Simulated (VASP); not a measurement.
# In2Pt (Fm-3m) in VASP: a series of runs

Runs on In2Pt. Level: PBE. Tasks: single point, relaxation of cell and atoms.

Program: VASP 6.6.1. These are calculated values, not measurements. Logs are shortened: lines on timing, memory, paths and dates and some standing lists are left out, and cuts for length are marked.

**1. The structure**

Symmetry: Fm-3m, No. 225, cubic system. Conventional cell: a = 6.477 Å, b = 6.477 Å, c = 6.477 Å, α = 90.00°, β = 90.00°, γ = 90.00°. In (site symmetry -43m) has 4 Pt at 2.80 Å as nearest neighbours. Pt (site symmetry m-3m) is surrounded by 8 In at 2.80 Å.

The cell comes from a database or a generator and needn't be the stable form of this composition.

**2. Single point, PBE**

INCAR

```
SYSTEM = In2Pt
  PREC = Accurate
  ENCUT = 520
  EDIFF = 1E-7
  ISMEAR = 0
  SIGMA = 0.1
  LREAL = .False.
  LASPH = .True.
  NELM = 100
  ALGO = Fast
  ISIF = 2
  LWAVE = .False.
  LCHARG = .False.
  GGA = PE
  NBANDS = 25
```

KPOINTS

```
Automatic mesh
0
Gamma
  12 12 12
  0 0 0
```

POSCAR

```
In2Pt
1.0
    0.0000000000      3.2383398044      3.2383398044
    3.2383398044      0.0000000000      3.2383398044
    3.2383398044      3.2383398044      0.0000000000
In Pt
2 1
Direct
    0.2500000000      0.2500000000      0.2500000000
    0.7500000000      0.7500000000      0.7500000000
    0.0000000000      0.0000000000      0.0000000000
```

Potentials or basis: VASP PAW PBE potentials, release 64 (In_d, Pt).

Started as:

```bash
$ cat potpaw_PBE.64/In_d/POTCAR potpaw_PBE.64/Pt/POTCAR > POTCAR
$ mpirun -np 1 vasp_std > vasp.out
```

OUTCAR:

```text
SYSTEM = In2Pt
   PREC = Accurate
   ENCUT = 520
   EDIFF = 1E-7
   ISMEAR = 0
   LREAL = .False.
   LASPH = .True.
   NELM = 100
   ISIF = 2
   GGA = PE

 ion  position               nearest neighbor table
   1  0.250  0.250  0.250-   3 2.80   3 2.80   3 2.80   3 2.80   2 3.24   2 3.24   2 3.24   2 3.24
                             2 3.24   2 3.24
   2  0.750  0.750  0.750-   3 2.80   3 2.80   3 2.80   3 2.80   1 3.24   1 3.24   1 3.24   1 3.24
                             1 3.24   1 3.24
   3  0.000  0.000  0.000-   2 2.80   2 2.80   2 2.80   1 2.80   2 2.80   1 2.80   1 2.80   1 2.80

  LATTYP: Found a face centered cubic cell.
 ALAT       =     6.4766796088

  Lattice vectors:

 A1 = (   0.0000000000,   3.2383398044,   3.2383398044)
 A2 = (   3.2383398044,   0.0000000000,   3.2383398044)
 A3 = (   3.2383398044,   3.2383398044,   0.0000000000)

Analysis of symmetry for initial positions (statically):
=====================================================================
 Subroutine PRICEL returns:
 Original cell was already a primitive cell.

 Routine SETGRP: Setting up the symmetry group for a
 face centered cubic supercell.

 Subroutine GETGRP returns: Found 48 space group operations
 (whereof 48 operations were pure point group operations)
 out of a pool of 48 trial point group operations.

The static configuration has the point symmetry O_h .

Analysis of symmetry for dynamics (positions and initial velocities):
=====================================================================
 Subroutine PRICEL returns:
 Original cell was already a primitive cell.

 Routine SETGRP: Setting up the symmetry group for a
 face centered cubic supercell.

 Subroutine GETGRP returns: Found 48 space group operations
 (whereof 48 operations were pure point group operations)
 out of a pool of 48 trial point group operations.

The dynamic configuration has the point symmetry O_h .

 Subroutine INISYM returns: Found 48 space group operations
 (whereof 48 operations are pure point group operations),
 and found     1 'primitive' translations

----------------------------------------------------------------------------------------

                                     Primitive cell

  volume of cell :      67.9199

  direct lattice vectors                    reciprocal lattice vectors
     0.000000000  3.238339804  3.238339804    -0.154400103  0.154400103  0.154400103
     3.238339804  0.000000000  3.238339804     0.154400103 -0.154400103  0.154400103
     3.238339804  3.238339804  0.000000000     0.154400103  0.154400103 -0.154400103

  length of vectors
     4.579704071  4.579704071  4.579704071     0.267428823  0.267428823  0.267428823

  position of ions in fractional coordinates (direct lattice)
     0.250000000  0.250000000  0.250000000
     0.750000000  0.750000000  0.750000000
     0.000000000  0.000000000  0.000000000

  ion indices of the primitive-cell ions
   primitive index   ion index
                 1           1
                 2           2
                 3           3

----------------------------------------------------------------------------------------

 KPOINTS: Automatic mesh

Automatic generation of k-mesh.
 Grid dimensions read from file:
 generate k-points for:   12   12   12

 Generating k-lattice:

  Cartesian coordinates                     Fractional coordinates (reciprocal lattice)
    -0.012866675  0.012866675  0.012866675     0.083333333  0.000000000  0.000000000
     0.012866675 -0.012866675  0.012866675     0.000000000  0.083333333  0.000000000
     0.012866675  0.012866675 -0.012866675     0.000000000  0.000000000  0.083333333

  Length of vectors
     0.022285735  0.022285735  0.022285735

  Shift w.r.t. Gamma in fractional coordinates (k-lattice)
     0.000000000  0.000000000  0.000000000

 Subroutine IBZKPT returns following result:
 ===========================================

 Found     72 irreducible k-points:

 Following reciprocal coordinates:
            Coordinates               Weight
  0.000000  0.000000  0.000000      1.000000
  0.083333  0.000000  0.000000      8.000000
  0.166667  0.000000  0.000000      8.000000
  0.250000  0.000000  0.000000      8.000000
  0.333333  0.000000  0.000000      8.000000
  0.416667  0.000000  0.000000      8.000000
[... 16 lines left out ...]
  0.500000  0.166667  0.000000     24.000000
 -0.416667  0.166667  0.000000     24.000000
 [... further k-points ...]
   k-points           NKPTS =     72   k-points in BZ     NKDIM =     72   number of bands    NBANDS=     25
   number of dos      NEDOS =    301   number of ions     NIONS =      3
   total plane-waves  NPLWV =  46656
   dimension x,y,z NGX =    36 NGY =   36 NGZ =   36
   dimension x,y,z NGXF=    72 NGYF=   72 NGZF=   72
   ions per type =               2   1
   NGX,Y,Z   is equivalent  to a cutoff of  13.07, 13.07, 13.07 a.u.
   NGXF,Y,Z  is equivalent  to a cutoff of  26.14, 26.14, 26.14 a.u.
 SYSTEM =  In2Pt
   PREC   = accura    normal or accurate (medium, high low for compatibility)
   ISTART =      0    job   : 0-new  1-cont  2-samecut
   ICHARG =      2    charge: 1-file 2-atom 10-const
   ISPIN  =      1    spin polarized calculation?
   LNONCOLLINEAR =      F non collinear calculations
   LSORBIT =      F    spin-orbit coupling
   LASPH  =      T    aspherical Exc in radial PAW
   ENCUT  =  520.0 eV  38.22 Ry    6.18 a.u.   8.52  8.52  8.52*2*pi/ulx,y,z
   NELM   =    100;   NELMIN=  2; NELMDL= -5     # of ELM steps
   EDIFF  = 0.1E-06   stopping-criterion for ELM
   LREAL  =      F    real-space projection
   EDIFFG = 0.1E-05   stopping-criterion for IOM
   NSW    =      0    number of steps for IOM
   IBRION =     -1    ionic relax: 0-MD 1-quasi-New 2-CG
   NFREE  =      0    steps in history (QN), initial steepest desc. (CG)
   ISIF   =      2    stress and relaxation
   ISYM   =      2    0-nonsym 1-usesym 2-fastsym
   POTIM  = 0.5000    time-step for ionic-motion
   TEBEG  =    0.0;   TEEND  =   0.0 temperature during run
   PSTRESS=    0.0 pullay stress
   NELECT =      36.0000    total number of electrons
   NUPDOWN=      -1.0000    fix difference up-down
   EMIN   =  10.00;   EMAX   =-10.00  energy-range for DOS
   EFERMI =   0.00;   METHOD = LEGACY
   ISMEAR =     0;   SIGMA  =   0.10  broadening in eV -4-tet -1-fermi 0-gaus
   EFERMI_NEDOS =   21; number of points for ismear=-14 and -15
   IALGO  =     68    algorithm
   IMIX   =      4    mixing-type and parameters
     AMIX     =   0.40;   BMIX     =  1.00
     AMIX_MAG =   1.60;   BMIX_MAG =  1.00
  volume/ion in A,a.u.               =      22.64       152.78
  Fermi-wavevector in a.u.,A,eV,Ry     =   1.324880  2.503660 23.882406  1.755307
  Thomas-Fermi vector in A             =   2.454382
   LORBIT       =      0    0 simple, 1 ext, 2 COOP (PROOUT), +10 PAW based schemes
   GGA     = PE    functional components
   LHFCALC =     F    Hartree Fock is set to
   AEXX    =    0.0000 exact exchange contribution
   IVDW    =     0    specifies the selected vdW correction
   LEPSILON=     F    determine dielectric tensor
   LRPA    =     F    only Hartree local field effects (RPA)
 non-spin polarized calculation
 RMM-DIIS sequential band-by-band and
 Gauss-broadening in eV      SIGMA  =   0.10
  energy-cutoff  :      520.00
  volume of cell :       67.92
 maximum number of plane-waves:      1853
 NGX is ok and might be reduce to    36
   NGX = 17   NGY = 17   NGZ = 17

 number of electron      35.9999986 magnetization

 Free energy of the ion-electron system (eV)
  ---------------------------------------------------
  ext. energy  EPLUGINS =         0.00000000
  ---------------------------------------------------
  free energy    TOTEN  =       -12.64082165 eV

  energy without entropy =      -12.63507591  energy(sigma->0) =      -12.63794878

 E-fermi :   7.9338     XC(G=0): -10.8000

 val. band max:        7.8855397509   @ k =   0.3333   0.2500   0.0833
 cond. band min:       7.9446524648   @ k =   0.3333   0.2500   0.0000
 fundamental gap:      0.0591127138
 Fermi energy:         7.9337920967

 k-point     1 :       0.0000    0.0000    0.0000
  band No.  band energies     occupation
      1      -6.7627      2.00000
      2      -6.7627      2.00000
      3      -6.6006      2.00000
      4      -6.6006      2.00000
      5      -6.6006      2.00000
      6      -6.3193      2.00000
[... 17 lines left out ...]
     24      13.3826      0.00000
     25      13.8821      0.00000

 k-point     2 :       0.0833    0.0000    0.0000
  band No.  band energies     occupation
      1      -6.7521      2.00000
      2      -6.7521      2.00000
      3      -6.6006      2.00000
      4      -6.5956      2.00000
      5      -6.5956      2.00000
      6      -6.3236      2.00000
[... 17 lines left out ...]
     24      13.5650      0.00000
     25      13.9725      0.00000

 k-point     3 :       0.1667    0.0000    0.0000
  band No.  band energies     occupation
      1      -6.7211      2.00000
      2      -6.7211      2.00000
      3      -6.5981      2.00000
      4      -6.5809      2.00000
      5      -6.5809      2.00000
      6      -6.3364      2.00000
[... 17 lines left out ...]
     24      13.5677      0.00000
     25      14.4776      0.00000

 k-point     4 :       0.2500    0.0000    0.0000
  band No.  band energies     occupation
      1      -6.6718      2.00000
      2      -6.6718      2.00000
      3      -6.5879      2.00000
      4      -6.5575      2.00000
      5      -6.5575      2.00000
      6      -6.3572      2.00000
[... 17 lines left out ...]
     24      14.1641      0.00000
     25      15.3067      0.00000

 k-point     5 :       0.3333    0.0000    0.0000
  band No.  band energies     occupation
      1      -6.6076      2.00000
      2      -6.6076      2.00000
      3      -6.5666      2.00000
      4      -6.5274      2.00000
      5      -6.5274      2.00000
      6      -6.3850      2.00000
[... 17 lines left out ...]
     24      15.1641      0.00000
     25      16.2411      0.00000

 k-point     6 :       0.4167    0.0000    0.0000
  band No.  band energies     occupation
      1      -6.5361      2.00000
      2      -6.5331      2.00000
      3      -6.5331      2.00000
      4      -6.4928      2.00000
      5      -6.4928      2.00000
      6      -6.4181      2.00000
[... 17 lines left out ...]
     24      16.4934      0.00000
     25      17.1326      0.00000
[... 393 lines left out ...]
 k-point    21 :       0.3333    0.1667    0.0000
  band No.  band energies     occupation
      1      -6.7010      2.00000
      2      -6.6222      2.00000
      3      -6.5622      2.00000
      4      -6.5201      2.00000
      5      -6.5197      2.00000
      6      -6.3934      2.00000
[... 17 lines left out ...]
     24      14.2651      0.00000
     25      16.8562      0.00000

 k-point    22 :       0.4167    0.1667    0.0000
  band No.  band energies     occupation
      1      -6.6519      2.00000
      2      -6.6022      2.00000
      3      -6.4930      2.00000
      4      -6.4899      2.00000
      5      -6.4887      2.00000
      6      -6.4388      2.00000
[... 17 lines left out ...]
     24      14.1036      0.00000
     25      17.8787      0.00000

 k-point    23 :       0.5000    0.1667    0.0000
  band No.  band energies     occupation
      1      -6.5903      2.00000
      2      -6.5707      2.00000
      3      -6.5027      2.00000
      4      -6.4752      2.00000
      5      -6.4619      2.00000
      6      -6.4444      2.00000
[... 17 lines left out ...]
     24      14.9369      0.00000
     25      17.9918      0.00000

 k-point    24 :      -0.4167    0.1667    0.0000
  band No.  band energies     occupation
      1      -6.5693      2.00000
      2      -6.5387      2.00000
      3      -6.5201      2.00000
      4      -6.5013      2.00000
      5      -6.4800      2.00000
      6      -6.4233      2.00000
[... 17 lines left out ...]
     24      16.0089      0.00000
     25      16.9165      0.00000

 [... further k-points ...]

------------------------ aborting loop because EDIFF is reached ----------------------------------------

  FORCE on cell =-STRESS in cart. coord.  units (eV):
  Direction    XX          YY          ZZ          XY          YZ          ZX
  --------------------------------------------------------------------------------------
  -------------------------------------------------------------------------------------
  Total       -0.0368076     -0.0368076     -0.0368076     -0.0000000     -0.0000000      0.0000000
  in kB       -0.8682622     -0.8682622     -0.8682622     -0.0000000     -0.0000000      0.0000000
  external PRESSURE =      -0.8682622 kB  Pullay stress =       0.0000000 kB

 VOLUME and BASIS-vectors are now :
 -----------------------------------------------------------------------------
  energy-cutoff  :      520.00
  volume of cell :       67.92
      direct lattice vectors                 reciprocal lattice vectors
     0.000000000  3.238339804  3.238339804    -0.154400103  0.154400103  0.154400103
     3.238339804  0.000000000  3.238339804     0.154400103 -0.154400103  0.154400103
     3.238339804  3.238339804  0.000000000     0.154400103  0.154400103 -0.154400103

 POSITION                                       TOTAL-FORCE (eV/Angst)
 -----------------------------------------------------------------------------------
      1.61917      1.61917      1.61917        -0.000000     -0.000000     -0.000000
      4.85751      4.85751      4.85751         0.000000      0.000000      0.000000
      0.00000      0.00000      0.00000         0.000000      0.000000      0.000000
 -----------------------------------------------------------------------------------
    total drift:                                0.000000      0.000000      0.000000

  FREE ENERGIE OF THE ION-ELECTRON SYSTEM (eV)
  ---------------------------------------------------
  free  energy   TOTEN  =       -12.6408216546 eV

  energy  without entropy=      -12.6350759069  energy(sigma->0) =      -12.63794878
```

Wall time 99 s (1 thread of Intel Xeon 6975P-C (Granite Rapids), shared host); peak memory 0.28 GiB.

Results:

```yaml
Free_energy: -12.6408 eV
Pressure: -0.1 GPa
Band_gap_on_the_k_mesh: none (metal or under the smearing width)
```

Levels at points of the mesh, in eV from the Fermi level:
```tsv
k point	band 16	band 17	band 18	band 19	band 20	band 21
(0.00, 0.00, 0.00)	-2.73	0.71	4.22	4.22	4.22	4.56
(0.50, 0.00, 0.00)	-2.72	-2.72	1.43	1.43	3.06	3.17
(0.50, 0.50, 0.00)	-2.74	-2.49	-1.43	-1.43	1.28	3.43
```

Spin-orbit coupling is left out, which matters for the levels of Pt.

[end of part 1 of 2]
